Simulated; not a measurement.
A run of the program is set up as follows.

input.yaml

```yaml
crystal:
  lattice:
    - [2.988, 0.0, 0.0]
    - [0.0, 2.988, 0.0]
    - [0.0, 0.0, 3.35]
  atoms:
    - { symbol: Rh, position: [0.0, 0.0, 0.0] }
    - { symbol: Ti, position: [0.5, 0.5, 0.5] }
hamiltonian:
  xc: pbesol
  pseudopotentials: { kind: paw }
kpoints:
  mp_grid: { grid: [9, 9, 8] }
scf:
  occupations: { method: fermi_dirac, width: 0.05 }
output:
  forces: true
  stress: true
  eigenvalues: true
relax:
  f_tol: 0.01
  max_steps: 40
  cell: { stress_tol: 0.05 }
```

Potentials or basis: built-in PAW.

The run is started by

```sh
$ dft run input.yaml --threads 2 --pin off --max-ram 5632MiB --backend cpu --events-out ev --progress --plain --runs-dir out
```

Question: What does it give for the relaxed cell?

Answer: a = 2.922 Å, b = 2.922 Å, c = 3.383 Å, α = 90.00°, β = 90.00°, γ = 90.00°.

Question: Predict the relaxed volume.

Answer: 14.44 Å³/atom.

Question: Predict the space group after relaxing (to 0.05 Å).

Answer: P4/mmm (No. 123).

The path:
```
step  energy change (eV)  largest force (eV/Å)  volume (Å³)
   1              0.0000                0.0000        29.91
   2             -0.0084                0.0000        27.96
   3             -0.0286                0.0000        28.93
   4             -0.0289                0.0000        28.89
   5             -0.0289                0.0000        28.89
   6             -0.0285                0.0000        28.89
```

Caveat: the plane-wave basis is chosen anew once the cell has moved, so the energies of steps on either side of that aren't comparable; the PAW data sets come from PBE, with cores solved anew for the run's functional, which leaves a small shift of forces and pressure.

Cost: the PBEsol cell relaxation behind this (2 atoms in its input) took 8.1 s (wall time) on 2 threads of Arm Neoverse V1, with a peak memory of 0.35 GiB. The host was shared, so the time is rough. The program was a development build.
